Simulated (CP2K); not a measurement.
Crystal: SnSeS.

```
Sn Se S
1.0
     3.76020    0.00000    0.00000
    -1.88010    3.25643    0.00000
     0.00000    0.00000    6.36403
Sn Se S
1 1 1
Direct
  0.33333 0.66667 0.00765
  0.00000 0.00000 0.75771
  0.66667 0.33333 0.23464
```

The cell comes from a database or a generator and needn't be the stable form of this composition.

Program: CP2K 2026.2. Alike in all runs: task band structure; no spin polarisation; cell as given; k mesh 8 × 8 × 4; smearing fermi-dirac 0.0259 eV. Hardware: 1 thread of AMD EPYC 9R45 96-Core Processor (Zen 5) (shared host).

Task: Order these runs on this cell by their wall time, lowest first.
A. level TASK; potentials or basis POTENTIAL_UZH Sn GTH-SCAN-q4, Se GTH-SCAN-q6, S GTH-SCAN-q6; TZVP-MOLOPT-SCAN-GTH basis; EPS_DEFAULT 1.0E-10; NGRIDS 5; points a segment of the path (NPOINTS) 10; bands added on the path 4; CUTOFF of the grids 675 Ry
B. level LDA; potentials or basis GTH_POTENTIALS Sn GTH-PADE-q4, Se GTH-PADE-q6, S GTH-PADE-q6; TZVP-MOLOPT-PBE-GTH basis; EPS_DEFAULT 1.0E-9; NGRIDS 4; points a segment of the path (NPOINTS) 8; bands added on the path 6; CUTOFF of the grids 450 Ry
C. level SCAN; potentials or basis POTENTIAL_UZH Sn GTH-SCAN-q4, Se GTH-SCAN-q6, S GTH-SCAN-q6; TZVP-MOLOPT-SCAN-GTH basis; EPS_DEFAULT 1.0E-10; NGRIDS 5; points a segment of the path (NPOINTS) 10; bands added on the path 6; CUTOFF of the grids 675 Ry

Result: B (9.2 s), A (39 s), C (100 s).

Not every run made on this cell is shown here.
